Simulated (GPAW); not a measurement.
MgS3 in GPAW: the effect of strain hydrostatic

Crystal: MgS3.

```
S Mg
1.0
     4.06141    0.00000    0.00000
     0.00000    4.63723    0.00000
     0.00000    0.00000    3.51786
S Mg
3 1
Direct
  0.50000 0.50000 0.65472
  0.00000 0.00000 0.34525
  0.50000 0.00000 0.55686
  0.00000 0.50000 0.10984
```

The cell comes from a database or a generator and needn't be the stable form of this composition.

Alike in all runs:

```yaml
Program: GPAW 26.7.0
Task: band structure
Functional: PBEsol
Potentials_or_basis: PAW data sets generated in the run's folder for this functional
Cutoff: 800 eV
Basis: pw
k_mesh: 6 × 5 × 6
Occupations: fermi-dirac, width 0.05 eV
Spin: no spin polarisation
Maxiter: 150
Band_path: GXSYGZURTZ,YT,UX,SR
Band_points: 100
```

```csv
strain hydrostatic,pressure (GPa),largest force (eV/Å)
-0.04,9.5,0.24
-0.02,3.4,0.10
-0.01,0.9,0.11
0,-1.3,0.15
0.01,?,?
0.02,-4.9,0.29
0.04,-7.6,0.40
```

What does the run with strain hydrostatic 0.01 give?

Pressure -3.2 GPa; largest force 0.22 eV/Å.

Worked out: A parabola through the other rows of the pressure, of slope -184 GPa per unit of strain hydrostatic there, gives -3.3 GPa, against the run's -3.2. A parabola through the other rows of the largest force, of slope 4.82 eV/Å per unit of strain hydrostatic there, gives 0.18 eV/Å, against the run's 0.22.

Caveats: the density grid can change from cell to cell, which puts small steps into energies and stress.

Cost: 7 timed runs behind this (PBEsol band structure; inputs of 4 atoms) took 3.5 to 4.7 min of wall time each (median 3.9 min), on one thread of Arm Neoverse V1. The hosts were shared with other jobs, which can slow a run.
